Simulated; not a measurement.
Cr: equation of state with r2SCAN

Crystal: Cr.

```
Cr
1.0
     2.71400    0.00000    0.00000
    -1.35700    2.35039    0.00000
     0.00000    0.00000    4.41000
Cr
2
Direct
  0.66667 0.33333 0.75000
  0.33333 0.66667 0.25000
```

This isn't the form of Cr at room conditions, which is bcc.

```
Program             : unnamed code
Task                : equation of state
Functional          : r2SCAN
Potentials or basis : all-electron LAPW, scalar-relativistic
Basis error allowed : 0.001 eV/atom
k mesh              : 11 × 11 × 6
Occupations         : fermi-dirac, width 0.05 eV
Spin                : collinear spin, ferromagnetic start
Starting moments    : [3.0, 3.0] μB
```

The equilibrium volume is 13.41 Å³/atom (rough: see the caveat) and the bulk modulus at fixed shape and positions is 3492 GPa (rough).

Energy against volume, from the lowest point:
```csv
volume (Å³/atom),energy (meV/atom)
13.222,20.45
13.503,8.51
13.784,0.00
14.066,272.03
14.347,300.46
14.628,331.65
14.910,364.92
```

All runs of the series together: 18 min on 2 threads of Arm Neoverse V1, with other jobs on the host.

Caveat: the fit is doubtful: noisy points or a state that changes with volume; the magnetic or orbital state may not be the lowest; the cell was scaled at fixed shape and fractional positions, which overstates the stiffness of a crystal with free parameters, most of all of layers and chains; the starting moments weren't kept.
